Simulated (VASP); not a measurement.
Crystal: NbRu3.

```
CELL_PARAMETERS angstrom
3.88511 0.00000 0.00000
0.00000 3.88511 0.00000
0.00000 0.00000 3.88511
ATOMIC_POSITIONS crystal
Ru 0.50000 0.00000 0.50000
Ru 0.50000 0.50000 0.00000
Ru 0.00000 0.50000 0.50000
Nb 0.00000 0.00000 0.00000
```

The cell comes from a database or a generator and needn't be the stable form of this composition.

```yaml
Program: VASP 6.6.1
Task: single point
Functional: PBE
Potentials_or_basis: VASP PAW PBE potentials, release 64 (Ru_pv, Nb_sv)
Cutoff: 520 eV
k_mesh: 7 × 7 × 7
Occupations: fermi-dirac, width 0.05 eV
Spin: no spin polarisation
```

On this cell: pressure 1.7 GPa; largest force zero by symmetry; band gap on the k mesh none (metal or under the smearing width).

The same run follows on a disturbed copy (atoms moved at random, drawn with an rms of 0.05 Å):

```xyz
4
Lattice="3.8851 0.0000 0.0000 0.0000 3.8851 0.0000 0.0000 0.0000 3.8851" Properties=species:S:1:pos:R:3 pbc="T T T"
Ru    1.9348   -0.0030    1.9360
Ru    1.9630    1.9717   -0.0410
Ru   -0.0230    1.9328    1.9018
Nb    0.0051   -0.0873   -0.0118
```

What does the disturbed cell give?

The energy (extrapolated to zero smearing) moves by +13.5 meV/atom; pressure 2.4 GPa; largest force 0.780 eV/Å; band gap on the k mesh none (metal or under the smearing width).

Forces in eV/Å, atoms in the order of the input:
```
Ru   0.022  0.135 -0.203
Ru  -0.275 -0.658  0.132
Ru   0.230 -0.251  0.162
Nb   0.024  0.774 -0.091
```

Stress tensor (GPa, compression positive):
```
 2.41  0.21 -0.02
 0.21  2.39 -0.33
-0.02 -0.33  2.40
```

Time and hardware: of two timed runs behind this (PBE single point; inputs of 4 atoms), the shorter took 40 s of wall time and the longer 5.3 min, on one MPI rank of Intel Xeon 6975P-C (Granite Rapids). Launch command: `mpirun -np 1 vasp_std > vasp.out`. The hosts were shared, so the times are rough.
